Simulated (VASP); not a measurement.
Write the native input for VASP 6.6.1 that does the following.

| Property | Result |
| --- | --- |
| Task | relaxation of cell and atoms |
| Functional | PBEsol |
| Potentials or basis | VASP PAW PBE potentials, release 64 (Ti_sv, Sb) |
| Cutoff | 600 eV |
| k mesh | 8 × 8 × 8 |
| Occupations | methfessel-paxton, width 0.1 eV |
| Spin | no spin polarisation |
| Further INCAR settings | ALGO = Normal; EDIFF = 1e-07; IBRION = 2; EDIFFG = -0.005; NSW = 90; ISIF = 3 |

The structure of TiSb2 lies in POSCAR:

```
TiSb2                                   
1.0
   -3.3186686422      3.3186686422      2.8576666866
    3.3186686422     -3.3186686422      2.8576666866
    3.3186686422      3.3186686422     -2.8576666866
  Ti              Sb            
     2     4
Direct
     0.2500000000000000    0.2500000000000000    0.0000000000000000
     0.7500000000000000    0.7500000000000000    0.0000000000000000
     0.6531161779180126    0.1531161779180127    0.8062323558360182
     0.1531161779180127    0.3468838220819874    0.5000000000000000
     0.3468838220819874    0.8468838220819874    0.1937676441639818
     0.8468838220819874    0.6531161779180126    0.5000000000000000
```

The input as run:

INCAR

```
ALGO = Normal
EDIFF = 1E-7
EDIFFG = -0.005
ENCUT = 600
GGA = PS
IBRION = 2
ISIF = 3
ISMEAR = 1
KPAR = 2
LASPH = True
LCHARG = False
LREAL = False
LWAVE = False
NELM = 80
NSW = 90
PREC = Accurate
SIGMA = 0.1
```

KPOINTS

```
k-points
0
Gamma
  8 8 8
```

Potentials or basis: VASP PAW PBE potentials, release 64 (Ti_sv, Sb).

Command:

```console
$ cat potpaw_PBE.64/Ti_sv/POTCAR potpaw_PBE.64/Sb/POTCAR > POTCAR
$ mpirun -np 2 vasp_std > vasp.out
```

It gave:

| Quantity | Value |
| --- | --- |
| Pressure after relaxing | 0.0 GPa |
| Largest force after relaxing | 0.004 eV/Å |
| Band gap on the k mesh | none (metal or under the smearing width) |

Caveat: the relaxation stopped at its first step, so nothing moved; the PAW data sets were made with another functional, which shifts forces and pressure a little.

Run time: 74 s on 2 MPI ranks on Intel(R) Xeon(R) 6975P-C (Granite Rapids), on a shared host, peak memory 0.46 GiB a rank.
